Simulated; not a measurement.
# GaSb: hydrostatic pressure series

Level of theory: DFT PBE, scalar-relativistic, plane waves, PAW. Settings: 420 eV cutoff, 12×12×6 k-mesh, Gaussian smearing of 0.10 eV, no spin polarisation.

The relaxed crystal:

```
Ga Sb
1.0
     4.37980    0.00000    0.00000
    -2.18990    3.79302    0.00000
     0.00000    0.00000    7.21620
Ga Sb
2 2
Direct
  0.66667 0.33333 0.50035
  0.33333 0.66667 0.00035
  0.66667 0.33333 0.87455
  0.33333 0.66667 0.37455
```

Cell and atoms are relaxed at each pressure within the symmetry of the start, at zero temperature, so transitions that lower the symmetry aren't seen. The k-mesh given is that at zero pressure and may differ at others. a, b and c are the lengths of the cell vectors above. Gaps are Kohn–Sham gaps, read on the k-mesh where the zone wasn't searched.

Spin-orbit coupling is left out, which matters for the bands and energies of heavy elements.

```
P (GPa) V (Å³/atom) V/V0  a (Å) b (Å) c (Å)
     -2        31.55  1.053  4.456  4.456  7.340
      0        29.97  1.000  4.380  4.380  7.216
      2        28.78  0.960  4.320  4.320  7.124
      5        27.37  0.913  4.247  4.247  7.011
     10        25.66  0.856  4.154  4.154  6.870
     20        23.37  0.780  4.020  4.020  6.679
     40        20.62  0.688  3.840  3.840  6.459
```

(1) What bulk modulus and pressure derivative fit these points?

(2) Which cell vector or vectors give way most up to 40 GPa?

(3) What does pressure do to the gap?

Answers

(1) A third-order Birch–Murnaghan fit gives B0 = 45 GPa and B0' = 4.6.

(2) a and b: the changes are a -12.3 %, b -12.3 %, c -10.5 %.

(3) The gaps are 0.01 eV at -2 GPa, metal at 0 GPa, metal at 2 GPa, 0.22 eV at 5 GPa, 0.34 eV at 10 GPa, 0.41 eV at 20 GPa, 0.13 eV at 40 GPa.

This wurtzite form isn't the usual stable structure of the compound.

Cost: 11 of the runs behind this (inputs of 4 atoms) needed 28 s to 2.3 min of wall time each (median 74 s), on one thread of Intel Xeon Platinum 8488C (Sapphire Rapids). For example: PBE cell relaxation, 2 min. Launch command: `dft run input.yaml --threads 1 --pin off --max-ram 2560MiB --backend cpu --events-out ev --progress --plain --runs-dir out`. The hosts were shared, and the program was a development build.
